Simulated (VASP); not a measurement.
AlInAs2, 4 atoms in the cell. It takes space group P-4m2 (No. 115, tetragonal). Conventional cell: a = 4.154 Å, b = 4.154 Å, c = 5.873 Å, α = 90.00°, β = 90.00°, γ = 90.00°. Al (site symmetry -4m2) is surrounded by 4 As at 2.47 Å. Around In (site symmetry -4m2) lie 4 As at 2.62 Å. As (site symmetry 2mm) has 2 Al at 2.47 Å and 2 In at 2.62 Å as nearest neighbours. The cell comes from a database or a generator and needn't be the stable form of this composition.

```yaml
Program: VASP 6.6.1
Task: single point
Functional: PBEsol
Potentials_or_basis: VASP PAW PBE potentials, release 64 (Al, In_d, As)
Cutoff: 520 eV
k_mesh: 8 × 8 × 6
Occupations: gaussian, width 0.01 eV
Spin: no spin polarisation
Dipole_correction: no
Further_INCAR_settings: ALGO = Fast; EDIFF = 1e-06; NBANDS = 21
```

Potentials or basis: VASP PAW PBE potentials, release 64 (Al, In_d, As).

The run is started by

```bash
$ cat potpaw_PBE.64/Al/POTCAR potpaw_PBE.64/In_d/POTCAR potpaw_PBE.64/As/POTCAR > POTCAR
$ mpirun -np 1 vasp_std > vasp.out
```

Hardware: 1 thread of Intel(R) Xeon(R) Platinum 8259CL CPU @ 2.50GHz (Skylake/Cascade Lake) (shared host).

Estimate the wall time of this run.

It took 100 s on 1 thread of Intel(R) Xeon(R) Platinum 8259CL CPU @ 2.50GHz (Skylake/Cascade Lake), on a shared host, peak memory 0.3 GiB. Counts: scf iterations 15, k points 60.
